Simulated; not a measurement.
Here is a calculation.

input.yaml

```yaml
crystal:
  lattice:
    - [3.99, 0.0, 0.0]
    - [0.0, 3.99, 0.0]
    - [0.0, 0.0, 5.01]
  atoms:
    - { symbol: Pb, position: [0.5, 0.0, 0.76] }
    - { symbol: Pb, position: [0.0, 0.5, 0.24] }
    - { symbol: O, position: [0.5, 0.5, 0.0] }
    - { symbol: O, position: [0.0, 0.0, 0.0] }
hamiltonian:
  xc: { exchange: r2scan, correlation: r2scan, exx: { coeff: 0.35 } }
  pseudopotentials: { kind: paw }
kpoints:
  mp_grid: { grid: [4, 4, 3] }
scf:
  occupations: { method: fermi_dirac, width: 0.05 }
output:
  forces: true
  stress: true
  eigenvalues: true
```

Potentials or basis: built-in PAW.

Run with:

```console
$ dft run input.yaml --threads 2 --pin off --max-ram 5632MiB --backend cpu --events-out ev --progress --plain --runs-dir out
```

Question: Predict the band gap on the k mesh.

Answer: 3.23 eV, indirect (least direct gap 4.90 eV).

Question: Predict the pressure.

Answer: -3.6 GPa.

Question: Predict the largest force.

Answer: 1.023 eV/Å.

Forces in eV/Å, atoms in the order of the input:
```
Pb   0.000  0.000  1.023
Pb   0.000  0.000 -1.023
O    0.000  0.000  0.000
O    0.000  0.000  0.000
```

Caveat: odd divisions of the mesh miss points on the zone boundary, where band edges often lie, so the gap on the mesh can be too wide; spin-orbit coupling is left out, which as a rule narrows the gap of such compounds by several tenths of an eV; the PAW data sets come from PBE, with cores solved anew for the run's functional, which leaves a small shift of forces and pressure; forces of over 1 eV/Å show positions far from the minimum, so gaps and moduli don't describe the material at rest; the thresholds are loose for stress. A k mesh can miss the band edges.

Run time: the run behind this (4 atoms in its input) needed 62 s (wall time) on 2 threads of AMD EPYC 7R43 (Zen 3), with a peak memory of 1.5 GiB. The host was shared, so the time is rough. The program was a development build.
